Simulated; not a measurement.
The calculation used an electronic-structure code, DFT PBE, scalar-relativistic, plane waves, PAW. Cutoff 420 eV, Γ-centred meshes of about 0.25 Å⁻¹ or finer for metals and 0.3 Å⁻¹ for insulators (2π included), Gaussian smearing. No spin polarisation. Cell and atoms relax within the symmetry of the start, first on a coarse mesh.

One candidate of a structure search for Ca₃PbO was built on the sites of a database cell of TlCdF3 (P1), with a guessed size:

```
Ca Pb O
1.0
     4.73908    0.00000    0.00000
     0.00790    4.73966    0.00000
     0.00958    0.00385    4.75221
Ca Pb O
3 1 1
Direct
  0.47227 0.00205 0.47468
  0.98925 0.48086 0.47664
  0.47192 0.47979 0.00543
  0.49224 0.50587 0.51078
  0.01433 0.03143 0.04247
```

Problem. What does it relax into?

Solution. It goes from P1 at 21.3 Å³/atom to R3m at 46.4 Å³/atom. Conventional cell: a = 8.626 Å, c = 10.799 Å. Ca has 1 O at 2.13 Å, 1 Pb at 3.13 Å, 1 Pb at 3.33 Å and 2 Ca at 3.45 Å; around Pb lie 3 Ca at 3.13 Å, 3 Ca at 3.33 Å and 1 O at 3.43 Å; O is surrounded by 3 Ca at 2.13 Å and 1 Pb at 3.43 Å.

```xyz
5
Lattice="4.3128 2.4900 3.5997 -4.3128 2.4900 3.5997 0.0000 -4.9800 3.5997" Properties=species:S:1:pos:R:3 pbc="T T T"
Ca   -2.5860    1.4930    6.3199
Ca    2.5860    1.4930    6.3199
Ca    0.0000   -2.9860    6.3199
Pb    0.0000    0.0000    5.3837
O     0.0000    0.0000    1.9574
```

Problem. How far does this end lie above the lowest Ca₃PbO cell of the search, and what is that cell?

Solution. It lies 0.56 eV/atom above the lowest cell, into which a cell as deposited in COD also relaxes. That cell is of the antiperovskite type. Space group Pm-3m (No. 221), cubic, a = 4.872 Å. Around Ca lie 2 O at 2.44 Å, 4 Pb at 3.45 Å and 8 Ca at 3.45 Å; around Pb lie 12 Ca at 3.45 Å; O has 6 Ca at 2.44 Å. Counting Ca or Pb atoms around O (for each partner element, those within 1.25 times its shortest distance or 1.15 times the sum of covalent radii, where it is the nearest in units of that sum or under 1.3), the guess's end has O 3 and the lowest cell has O 6. The lowest cell has 23.1 Å³/atom and no gap on its mesh; the guess's end has none either.

Spin–orbit coupling, which can matter for Pb, is left out. The zero gap of R3m, Pm-3m may come from the functional, which often closes small gaps, or the cell may be a true semimetal. The guess's end is held by its symmetry and can be a saddle point. Forms with larger cells weren't tried and may lie lower. Some structure types and database cells were kept out of the candidates from the start, so a known form may be missing.

Timing: 5 of the runs behind this (PBE cell relaxation; inputs of 5 atoms) took 21 s to 7.7 min of wall time each (median 37 s), on one thread of Arm Neoverse N1. Launch command: `dft run input.yaml --threads 1 --pin off --max-ram 2560MiB --backend cpu --events-out ev --progress --plain --runs-dir out`. The hosts were shared, so the times are rough. The program was a development build.
